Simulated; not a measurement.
# BaAs2Pd2: elastic constants

Aim: for BaAs2Pd2, relax to small forces and stress and compute the elastic constants.

Computed with an electronic-structure code (DFT PBE, scalar-relativistic, plane waves, PAW, unless a step's input says otherwise).

**The experiment to reproduce.**

“Superconducting and Normal State Properties of APd2As2 (A = Ca, Sr, Ba) Single Crystals”, 2013, arxiv:1304.7148 reports, for a bulk crystal of BaAs2Pd2: debye temperature 248 ± 1 K; lattice constant a 4.3438 ± 0.0002 Å; lattice constant c 5.7536 ± 0.0002 Å.

The results are compared with them further down.

**1. The starting structure**

The structure is tetragonal, space group P4/mmm (No. 123). The conventional cell has a = 4.411 Å, b = 4.411 Å, c = 5.779 Å, α = 90.00°, β = 90.00°, γ = 90.00°. Ba (site symmetry 4/mmm) is surrounded by 8 As at 3.48 Å and 8 Pd at 3.63 Å. Around As (site symmetry 4mm) lie 4 Pd at 2.58 Å and 1 As at 2.69 Å and 4 Ba at 3.48 Å. Pd (site symmetry mmm) has 4 As at 2.58 Å as nearest neighbours.

As a file:

```
CELL_PARAMETERS angstrom
4.41064 0.00000 0.00000
0.00000 4.41064 0.00000
0.00000 0.00000 5.77888
ATOMIC_POSITIONS crystal
Ba 0.00000 0.00000 0.00000
As 0.50000 0.50000 0.73260
As 0.50000 0.50000 0.26740
Pd 0.50000 0.00000 0.50000
Pd 0.00000 0.50000 0.50000
```

It goes back to an entry of the Materials Project.

This cell was relaxed beforehand with the same method: volume 22.48 Å³/atom, gap on the mesh none (metal).

**2. Tight relaxation for the response runs, with the smearing for a metal**

The response runs start from a cell at rest, found with their own mesh and filling of the bands.

Contents of input.yaml:

```yaml
crystal:
  lattice:
    - [4.4106355498, 0.0, 0.0]
    - [0.0, 4.4106355498, 0.0]
    - [0.0, 0.0, 5.7788803394]
  atoms:
    - { symbol: Ba, position: [0.0, 0.0, 0.0] }
    - { symbol: As, position: [0.5, 0.5, 0.7326041559] }
    - { symbol: As, position: [0.5, 0.5, 0.2673958441] }
    - { symbol: Pd, position: [0.5, 0.0, 0.5] }
    - { symbol: Pd, position: [0.0, 0.5, 0.5] }
basis:
  ecutwfc: 420
kpoints:
  mp_grid: { grid: [8, 8, 6] }
hamiltonian:
  xc: pbe
scf:
  occupations: { method: fermi_dirac, width: 0.15 }
output:
  forces: true
  stress: true
  eigenvalues: true
relax:
  adjacent_minimum: "off"
  f_tol: 0.001
  max_steps: 60
  cell: { stress_tol: 0.01 }
```

Command:

```sh
dft run input.yaml --threads 2 --pin off --max-ram 5120MiB --backend cpu --events-out ev --progress --plain --runs-dir out
```

Standard output:

```text
Warning: RAYON_NUM_THREADS=2 ignored (pool sized by the plan → 2); use --threads N
band count auto-derived: 47 (N_el = 76.0; filled up to band 38; 46 by the electrons, moments and atoms)
Engine: dft, aarch64-unknown-linux-gnu
Pseudopotentials: kind: paw
Pseudopotential: Ba, paw, valence charge 10, recommended cutoff 420 eV (normal), Ba.paw
Pseudopotential: As, paw, valence charge 15, recommended cutoff 420 eV (normal), As.paw
Pseudopotential: Pd, paw, valence charge 18, recommended cutoff 420 eV (normal), Pd.paw
Functional definition: PBE
  parameter kappa = 0.804
  parameter beta = 0.06672455060314922
  exchange = pbe_x(kappa = kappa, mu = beta*pi^2/3)
  correlation = pbe_c(beta = beta)
Crystal: 5 atoms, lattice volume = 112.421 Å³
Basis set: ecut = 420 eV, 2203 PW (Γ), exchange–correlation on 60×60×80 points (8 copies of the dense FFT grid, shifted against one another)
Bands: 47, of which v1, the nominal top of the filled ones, is band 38 counted from 1 (37 counted from 0)
Symmetry: 16 space group operations
Space group: P4/mmm (ITA 123), of the structure as read, at distance tolerance 4.8e-5 Å
k-points: 60 of 384
Non-local potential: Ba, projectors of the file, l = 0: 3, l = 1: 2, l = 2: 2, l = 3: 2
Non-local potential: As, projectors of the file, l = 0: 2, l = 1: 2, l = 2: 3, l = 3: 1
Non-local potential: Pd, projectors of the file, l = 0: 2, l = 1: 2, l = 2: 2, l = 3: 1
PAW form: soft (Blöchl's): semilocal exchange-correlation on the pseudo side does not see the compensation charge
PAW one-centre angular grid: Ba, 194 points (default); XC on 64 Gauss nodes
PAW one-centre angular grid: As, 590 points (default); XC on 64 Gauss nodes
PAW one-centre angular grid: Pd, 590 points (default); XC on 64 Gauss nodes
Initial density: superposition of atomic densities (neutral atoms: chi_scale 0, normalization atom), corrected by the library's trained network
Initial wavefunctions: pseudopotential atomic-orbital guess
Functional: x = pbe(κ = 0.804, μ = 0.2195149727645171), c = pbe(β = 0.06672455060314922)
SCF iter   1: F=—  HF=-29611.431703 eV  |F-HF|=—  |Δ(HF+E_count)|=         —  Δρ=4.71e-3  dr2=3.30e-2  ethr=1.77e-3  ⟨swp⟩=8.5  Hψ=12002  notcnv=0  defer=12
preconditioner: auto → Kerker (q_TF=auto, 2.556 Å⁻¹)  [metal: Δε(μ)=0.072 eV  Ē_g=8.959 eV  σ=0.150 eV  W_gap=0.12  n_scr=28 (ndim 8)  ℏωp=21.6 eV  f_vac=0.004  D(μ)=2.05/eV (n_scr^D=14)]
SCF iter   2: F=—  HF=-29611.430331 eV  |F-HF|=—  |Δ(HF+E_count)|=   1.37e-3  Δρ=2.08e-3  dr2=5.07e-3  ethr=4.34e-5  ⟨swp⟩=1.9  Hψ=3721  notcnv=0  defer=12
SCF iter   3: F=—  HF=-29611.429584 eV  |F-HF|=—  |Δ(HF+E_count)|=   7.47e-4  Δρ=6.06e-4  dr2=1.25e-3  ethr=6.68e-6  ⟨swp⟩=2.1  Hψ=4678  notcnv=0  defer=12
SCF iter   4: F=—  HF=-29611.429445 eV  |F-HF|=—  |Δ(HF+E_count)|=   1.39e-4  Δρ=2.72e-4  dr2=2.89e-4  ethr=1.64e-6  ⟨swp⟩=1.6  Hψ=3324  notcnv=0  defer=12
SCF iter   5: F=—  HF=-29611.429404 eV  |F-HF|=—  |Δ(HF+E_count)|=   4.05e-5  Δρ=9.77e-5  dr2=3.79e-5  ethr=3.80e-7  ⟨swp⟩=2.5  Hψ=4845  notcnv=0  defer=12
SCF iter   6: F=—  HF=-29611.429384 eV  |F-HF|=—  |Δ(HF+E_count)|=   2.09e-5  Δρ=4.57e-5  dr2=4.24e-6  ethr=4.98e-8  ⟨swp⟩=2.0  Hψ=4658  notcnv=0  defer=12
SCF iter   7: F=—  HF=-29611.429383 eV  |F-HF|=—  |Δ(HF+E_count)|=   7.38e-7  Δρ=1.41e-5  dr2=6.43e-7  ethr=5.58e-9  ⟨swp⟩=2.1  Hψ=4544  notcnv=0  defer=12
SCF iter   8: F=-29611.429383 eV  HF=-29611.429383 eV  |F-HF|=1.41e-8  |Δ(HF+E_count)|=   1.10e-7  Δρ=4.31e-6  dr2=2.75e-8  ethr=1.32e-10  ⟨swp⟩=7.3  Hψ=14387  notcnv=0
SCF 1 converged in 8 iterations: F = -29611.429383 eV  dr2 = 2.75e-8
relax step   1: F+E_penalty+E_count = -29611.42938275 eV  Δ(F+E_penalty+E_count) = +0.000e0 eV  max|allowed force component| = 1.048e-1 eV/Å  Δτ_max = 0.0000 Å  P = +0.071 GPa  Ω = 112.421 Å³  (8 SCF iters, dr2 threshold 1.00e-7 eV, accepted)
Crystal: 5 atoms, lattice volume = 112.271 Å³
Basis set: ecut = 420 eV, 2179 PW (Γ), exchange–correlation on 60×60×80 points (8 copies of the dense FFT grid, shifted against one another)
Initial density: handed on by an earlier stage of this run
Initial wavefunctions: those handed on with the density
iter 1 solved again at ethr=3.95e-6 eV; its pass at ethr=3.10e-3 eV (dr2=3.00e-3 eV) is discarded
SCF iter   1: F=—  HF=-29611.434007 eV  |F-HF|=—  |Δ(HF+E_count)|=         —  Δρ=1.27e-3  dr2=2.58e-3  ethr=3.95e-6  ⟨swp⟩=2.0  Hψ=14613  notcnv=0
preconditioner: auto → Kerker (q_TF=auto, 2.557 Å⁻¹)  [metal: Δε(μ)=0.053 eV  Ē_g=8.926 eV  σ=0.150 eV  W_gap=0.09  n_scr=28 (ndim 8)  ℏωp=21.6 eV  f_vac=0.003  D(μ)=2.32/eV (n_scr^D=14)]
SCF iter   2: F=—  HF=-29611.433747 eV  |F-HF|=—  |Δ(HF+E_count)|=   2.60e-4  Δρ=6.10e-4  dr2=7.72e-4  ethr=3.40e-6  ⟨swp⟩=1.0  Hψ=2821  notcnv=0
SCF iter   3: F=—  HF=-29611.433649 eV  |F-HF|=—  |Δ(HF+E_count)|=   9.85e-5  Δρ=1.20e-4  dr2=5.90e-5  ethr=1.02e-6  ⟨swp⟩=2.0  Hψ=3278  notcnv=0
SCF iter   4: F=—  HF=-29611.433645 eV  |F-HF|=—  |Δ(HF+E_count)|=   3.63e-6  Δρ=3.78e-5  dr2=3.85e-6  ethr=7.77e-8  ⟨swp⟩=2.1  Hψ=4541  notcnv=0
iter 5 did not close the SCF: its close was put off for the readings that it lacked (scf_convergence_deferred on its scf_iter line)
SCF iter   5: F=-29611.433644 eV  HF=-29611.433645 eV  |F-HF|=1.78e-7  |Δ(HF+E_count)|=   5.06e-7  Δρ=1.22e-5  dr2=3.94e-7  ethr=5.07e-9  ⟨swp⟩=2.2  Hψ=4475  notcnv=0
SCF iter   6: F=-29611.433644 eV  HF=-29611.433645 eV  |F-HF|=1.00e-7  |Δ(HF+E_count)|=   1.97e-8  Δρ=5.17e-6  dr2=5.62e-8  ethr=5.19e-10  ⟨swp⟩=4.2  Hψ=12006  notcnv=0
SCF 2 converged in 6 iterations: F = -29611.433644 eV  dr2 = 5.62e-8
relax step   2: F+E_penalty+E_count = -29611.43364446 eV  Δ(F+E_penalty+E_count) = -4.262e-3 eV  max|allowed force component| = 9.361e-3 eV/Å  Δτ_max = 0.0059 Å  P = +0.020 GPa  Ω = 112.271 Å³  energy of the carried Pulay correction = +2.804e-5 eV  (6 SCF iters, dr2 threshold 5.00e-7 eV, accepted)
Crystal: 5 atoms, lattice volume = 112.380 Å³
iter 1 solved again at ethr=3.90e-7 eV; its pass at ethr=3.10e-3 eV (dr2=2.96e-4 eV) is discarded
SCF iter   1: F=—  HF=-29611.434027 eV  |F-HF|=—  |Δ(HF+E_count)|=         —  Δρ=4.09e-4  dr2=1.43e-4  ethr=3.90e-7  ⟨swp⟩=3.0  Hψ=13710  notcnv=0
preconditioner: auto → Kerker (q_TF=auto, 2.556 Å⁻¹)  [metal: Δε(μ)=0.043 eV  Ē_g=8.932 eV  σ=0.150 eV  W_gap=0.07  n_scr=28 (ndim 8)  ℏωp=21.6 eV  f_vac=0.003  D(μ)=2.33/eV (n_scr^D=14)]
SCF iter   2: F=—  HF=-29611.434006 eV  |F-HF|=—  |Δ(HF+E_count)|=   2.08e-5  Δρ=2.25e-4  dr2=5.96e-5  ethr=1.88e-7  ⟨swp⟩=1.5  Hψ=2886  notcnv=0
SCF iter   3: F=—  HF=-29611.433993 eV  |F-HF|=—  |Δ(HF+E_count)|=   1.25e-5  Δρ=4.47e-5  dr2=6.44e-6  ethr=7.85e-8  ⟨swp⟩=2.1  Hψ=4498  notcnv=0
SCF iter   4: F=—  HF=-29611.433992 eV  |F-HF|=—  |Δ(HF+E_count)|=   1.24e-6  Δρ=1.97e-5  dr2=9.63e-7  ethr=8.47e-9  ⟨swp⟩=2.0  Hψ=4917  notcnv=0
SCF iter   5: F=—  HF=-29611.433992 eV  |F-HF|=—  |Δ(HF+E_count)|=   4.51e-7  Δρ=9.32e-6  dr2=1.42e-7  ethr=1.27e-9  ⟨swp⟩=2.0  Hψ=4654  notcnv=0
SCF iter   6: F=-29611.433992 eV  HF=-29611.433992 eV  |F-HF|=1.14e-9  |Δ(HF+E_count)|=   9.48e-9  Δρ=3.21e-6  dr2=1.17e-8  ethr=1.38e-10  ⟨swp⟩=6.0  Hψ=11651  notcnv=0
SCF 3 converged in 6 iterations: F = -29611.433992 eV  dr2 = 1.17e-8
relax step   3: F+E_penalty+E_count = -29611.43399156 eV  Δ(F+E_penalty+E_count) = -3.471e-4 eV  max|allowed force component| = 2.208e-3 eV/Å  Δτ_max = 0.0017 Å  P = -0.017 GPa  Ω = 112.380 Å³  energy of the carried Pulay correction = +7.662e-6 eV  (6 SCF iters, dr2 threshold 1.05e-7 eV, accepted)
[... 10 lines left out ...]
relax step   4: F+E_penalty+E_count = -29611.43400132 eV  Δ(F+E_penalty+E_count) = -9.762e-6 eV  max|allowed force component| = 1.233e-3 eV/Å  Δτ_max = 0.0003 Å  P = +0.014 GPa  Ω = 112.345 Å³  energy of the carried Pulay correction = +1.423e-5 eV  (6 SCF iters, dr2 threshold 1.53e-9 eV, accepted)
[... 10 lines left out ...]
relax step   5: F+E_penalty+E_count = -29611.43399831 eV  Δ(F+E_penalty+E_count) = +3.007e-6 eV  max|allowed force component| = 7.467e-5 eV/Å  Δτ_max = 0.0000 Å  P = +0.000 GPa  Ω = 112.366 Å³  energy of the carried Pulay correction = +1.031e-5 eV  (6 SCF iters, dr2 threshold 5.50e-10 eV, accepted)
Initial wavefunctions: pseudopotential atomic-orbital guess (no wavefunctions were taken with the density)
iter 1 solved again at ethr=4.26e-6 eV; its pass at ethr=3.10e-3 eV (dr2=3.24e-3 eV) is discarded
SCF iter   1: F=—  HF=-29611.433934 eV  |F-HF|=—  |Δ(HF+E_count)|=         —  Δρ=8.67e-5  dr2=2.49e-7  ethr=4.26e-6  ⟨swp⟩=2.3  Hψ=17666  notcnv=0
eigensolver tolerance schedule: the retry pair's looser diagonalisation over-reported the residual by 13012.48 of it (diagonalisation noise at an unbounded share of the residual, at the tolerance the schedule requests for it); recorded, not acted on — ethr = c·dr2/N_el stays at c = 1.0e-1
SCF iter   2: F=—  HF=-29611.434002 eV  |F-HF|=—  |Δ(HF+E_count)|=   6.82e-5  Δρ=4.38e-5  dr2=6.00e-8  ethr=3.27e-10  ⟨swp⟩=3.3  Hψ=6936  notcnv=0
SCF iter   3: F=—  HF=-29611.434023 eV  |F-HF|=—  |Δ(HF+E_count)|=   2.11e-5  Δρ=2.57e-6  dr2=8.96e-10  ethr=7.89e-11  ⟨swp⟩=2.0  Hψ=4738  notcnv=0
SCF iter   4: F=—  HF=-29611.434023 eV  |F-HF|=—  |Δ(HF+E_count)|=   5.95e-8  Δρ=5.09e-7  dr2=7.61e-11  ethr=1.18e-12  ⟨swp⟩=2.0  Hψ=5040  notcnv=0
SCF iter   5: F=—  HF=-29611.434023 eV  |F-HF|=—  |Δ(HF+E_count)|=   1.29e-9  Δρ=1.21e-7  dr2=1.35e-11  ethr=1.00e-12  ⟨swp⟩=1.1  Hψ=2830  notcnv=0
SCF iter   6: F=—  HF=-29611.434023 eV  |F-HF|=—  |Δ(HF+E_count)|=  3.64e-12  Δρ=3.61e-8  dr2=2.09e-12  ethr=1.00e-12  ⟨swp⟩=1.2  Hψ=2833  notcnv=0
iter 7 did not close the SCF: its close was put off for the readings that it lacked (scf_convergence_deferred on its scf_iter line)
SCF iter   7: F=-29611.434023 eV  HF=-29611.434023 eV  |F-HF|=0.00e0  |Δ(HF+E_count)|=  7.28e-12  Δρ=1.46e-8  dr2=5.05e-13  ethr=1.00e-12  ⟨swp⟩=1.0  Hψ=2821  notcnv=0
iter 8 did not close the SCF: its close was put off for the readings that it lacked (scf_convergence_deferred on its scf_iter line)
SCF iter   8: F=-29611.434023 eV  HF=-29611.434023 eV  |F-HF|=7.28e-12  |Δ(HF+E_count)|=    0.00e0  Δρ=4.13e-9  dr2=3.54e-14  ethr=1.00e-12  ⟨swp⟩=1.0  Hψ=2821  notcnv=0
iter 9 did not close the SCF: its close was put off for the readings that it lacked (scf_convergence_deferred on its scf_iter line)
SCF iter   9: F=-29611.434023 eV  HF=-29611.434023 eV  |F-HF|=7.28e-12  |Δ(HF+E_count)|=  7.28e-12  Δρ=1.50e-9  dr2=4.46e-15  ethr=1.00e-12  ⟨swp⟩=1.1  Hψ=2828  notcnv=0
iter 10 did not close the SCF: its close was put off for the readings that it lacked (scf_convergence_deferred on its scf_iter line)
SCF iter  10: F=-29611.434023 eV  HF=-29611.434023 eV  |F-HF|=0.00e0  |Δ(HF+E_count)|=  7.28e-12  Δρ=3.31e-10  dr2=2.03e-16  ethr=1.00e-12  ⟨swp⟩=1.1  Hψ=2828  notcnv=0
SCF iter  11: F=-29611.434023 eV  HF=-29611.434023 eV  |F-HF|=7.28e-12  |Δ(HF+E_count)|=    0.00e0  Δρ=9.46e-11  dr2=2.14e-17  ethr=1.00e-12  ⟨swp⟩=3.8  Hψ=8021  notcnv=0
SCF 6 converged in 11 iterations: F = -29611.434023 eV  dr2 = 2.14e-17
relax step   6: F+E_penalty+E_count = -29611.43402337 eV  Δ(F+E_penalty+E_count) = -2.506e-5 eV  max|allowed force component| = 9.133e-5 eV/Å  Δτ_max = 0.0000 Å  P = -0.000 GPa  Ω = 112.366 Å³  stress off target by 9.08e-4 GPa  SCF on the basis re-selected at this cell (its energy is not comparable with the rows above)  (11 SCF iters)
basis re-selected at this cell: Δ(F+E_penalty+E_count) = -2.506e-5 eV, ΔP = -0.001 GPa vs the last step (what re-selecting the basis moved, of the pressure what is left beyond the Pulay correction that the steps carried, after the strain that the cell walked since its last selection, with what the two solves' SCF thresholds leave and, on support functions, any second-order correction that the steps lacked; it is no measure of the basis error at this ecutwfc). This SCF's stress stands 9.08e-4 GPa from its target on what of the cell is left free (relax.cell.stress_tol is 1.00e-2 GPa) and its largest allowed force component is 9.13e-5 eV/Å (relax.f_tol is 1.00e-3 eV/Å): within both
SCF converged after 11 iterations
Free energy (F): -29611.434023 eV
Harris-Foulkes:  -29611.434023 eV  (|F-HF|=7.28e-12)
Internal energy: -29611.256626 eV  (E = F + TS)
E sigma→0 (E₀):  -29611.345325 eV
Entropy (-TS):   -0.177398 eV (-35.480 meV/atom)
Fermi energy:    12.552916 eV
--- Per-component energies (eV) ---
  E_band       = -944.858122
  E_kinetic    = 1404.952695
  E_local      = -10055.480877  (includes V_loc(G=0)·N_el)
  E_nonlocal   = -847.998213
  E_hartree    = 4753.621545
  E_xc         = -665.174462
  E_vxc        = -719.202646  (∫ρ·V_xc dr)
  E_paw        = -16399.039668  (= ΣΔE_a)
  E_vpaw       = -234.372601  (= ΣTr[D̂ρ^β])
  E_aug_tail   = 0.000429  (compensation charges beyond the density's cutoff)
  E_ewald      = -7802.138076
  E_smearing   = -0.177398  (= −TS)
  E_closure    = -0.000000  (closes the sum)
  Σ components = -29611.434023   (vs F -29611.434023, Δ=0.00e0)
--- Forces (eV/Å), atoms counted from 1 ---
  atom   1  Ba     0.00000000    -0.00000000     0.00000000
  atom   2  As    -0.00000000    -0.00000000     0.00009133
  atom   3  As     0.00000000     0.00000000    -0.00009133
  atom   4  Pd     0.00000000     0.00000000     0.00000000
  atom   5  Pd     0.00000000     0.00000000     0.00000000
  max |Σ_I F_I| component: 6.15e-29 eV/Å
--- Stress (GPa, compression-positive) ---
       -0.000908       0.000000      -0.000000
        0.000000      -0.000908      -0.000000
       -0.000000      -0.000000       0.000594
  P = ⅓ Tr σ = -0.0004 GPa (-0.004 kbar)
--- Band table (eV; the first three rows and the last of 60) ---
  k-point 0: bands = ["-71.6153", "-71.6085", "-37.5463", "-37.5463", "-37.4425", "-37.4317", "-37.1045", "-37.1045", "-23.0719", "-23.0335", "-23.0335", "-23.0172", "-23.0172", "-23.0140", "-22.9628", "-22.9596", "-22.9584", "-22.9564", "-15.0823", "-0.4363", "-0.2614", "-0.2614", "-0.0669", "3.3905", "6.4906", "8.0871", "8.0871", "8.9104", "9.0733", "10.0737", "10.2715", "10.2715", "10.4804", "10.4804", "10.5753", "10.8248", "11.6662", "13.8328", "14.8671", "14.8671", "15.0438", "16.3277", "16.8499", "16.9391", "17.2002", "17.8160", "17.8160"]
  k-point 1: bands = ["-71.6153", "-71.6085", "-37.5463", "-37.5463", "-37.4425", "-37.4317", "-37.1045", "-37.1045", "-23.0695", "-23.0329", "-23.0329", "-23.0179", "-23.0179", "-23.0163", "-22.9628", "-22.9596", "-22.9583", "-22.9565", "-15.0821", "-0.5588", "-0.2624", "-0.2624", "0.1432", "3.0344", "6.9675", "8.0999", "8.0999", "8.9119", "9.1393", "10.1263", "10.2476", "10.2476", "10.5248", "10.5248", "10.6679", "10.8272", "11.6662", "13.6861", "14.6800", "14.7043", "14.7043", "15.6806", "16.8139", "16.9053", "17.1869", "17.5368", "18.0383"]
  k-point 2: bands = ["-71.6153", "-71.6085", "-37.5463", "-37.5463", "-37.4425", "-37.4317", "-37.1045", "-37.1045", "-23.0641", "-23.0313", "-23.0313", "-23.0217", "-23.0195", "-23.0195", "-22.9626", "-22.9598", "-22.9582", "-22.9566", "-15.0815", "-0.6936", "-0.2645", "-0.2645", "0.5145", "2.3963", "7.8675", "8.1249", "8.1249", "8.9148", "9.2686", "10.2408", "10.2509", "10.2509", "10.5576", "10.5576", "10.8342", "10.9976", "11.6662", "13.3627", "13.3838", "14.4662", "14.4662", "15.3727", "16.5939", "16.6287", "16.7451", "17.3932", "17.6448"]
  k-point 59: bands = ["-71.6119", "-71.6119", "-37.5798", "-37.5112", "-37.4369", "-37.4369", "-37.1373", "-37.0757", "-23.0606", "-23.0328", "-23.0328", "-23.0251", "-23.0197", "-23.0197", "-22.9612", "-22.9600", "-22.9580", "-22.9570", "-15.0405", "-0.5723", "-0.5723", "-0.2449", "1.2706", "1.8593", "7.1389", "7.1389", "9.1779", "9.4138", "9.5907", "9.5907", "10.1213", "10.1372", "10.1372", "10.6817", "10.6817", "10.8831", "11.0739", "12.2927", "12.2927", "13.6865", "14.3006", "17.4289", "18.1820", "18.1820", "18.7299", "18.7779", "18.8635"]
--- Relaxed structure (5 steps of the walk, 5 accepted, 1 SCFs on fresh bases) ---
  F+E_penalty+E_count = -29611.43402337 eV   max|allowed force component| = 9.133e-5 eV/Å   (the final SCF, on the basis selected at the relaxed cell)
  cell:  # Å, volume = 112.3656 Å³
    - [4.383727413855222, -7.040221138705764e-34, -1.4080469133723854e-33]
    - [-1.0560331708058645e-33, 4.383727413855222, 1.3200414635073308e-33]
    - [-1.729541489988388e-33, 1.7295379712343773e-33, 5.847177417188163]
  atoms:
    - { symbol: Ba, position: [-5.620239943668458e-36, -4.042478257828615e-36, -7.504582955929997e-21] }
    - { symbol: As, position: [0.49999999999999994, 0.49999999999999994, 0.7332761626171266] }
    - { symbol: As, position: [0.49999999999999994, 0.49999999999999994, 0.26672383738287336] }
    - { symbol: Pd, position: [0.49999999999999994, -1.2656197752357933e-35, 0.5] }
    - { symbol: Pd, position: [-6.271811322671184e-35, 0.49999999999999994, 0.5] }
```

It took 52 s on 2 threads of Arm Neoverse V2, shared host; peak memory 0.57 GiB.

Step by step:

```
step  energy from step 1 (eV/cell)  largest force component (eV/Å)  pressure (GPa)  volume (Å³)
   1                        0.0000                          0.1048            0.07       112.42
   2                       -0.0043                          0.0094            0.02       112.27
   3                       -0.0046                          0.0022           -0.02       112.38
   4                       -0.0046                          0.0012            0.01       112.34
   5                       -0.0046                          0.0001            0.00       112.37
   6                       -0.0046                          0.0001            0.00       112.37
```

Step 1 is the start. Step 6 repeats the geometry before it on a plane-wave basis chosen anew for that cell, so its energy need not be comparable with the rows above.

|  | before | after | change |
| --- | --- | --- | --- |
| a (Å) | 4.411 | 4.384 | -0.6 % |
| b (Å) | 4.411 | 4.384 | -0.6 % |
| c (Å) | 5.779 | 5.847 | +1.2 % |
| volume (Å³/atom) | 22.48 | 22.47 | 0.0 % |
| shortest distance (Å) | 2.583 | 2.582 | 0.0 % |
| space group (0.01 Å) | P4/mmm | P4/mmm | same |

Forces and stress were held to the start's 16 operations: a distortion of lower symmetry was not tested.

(Part 1 of 2 ends here.)
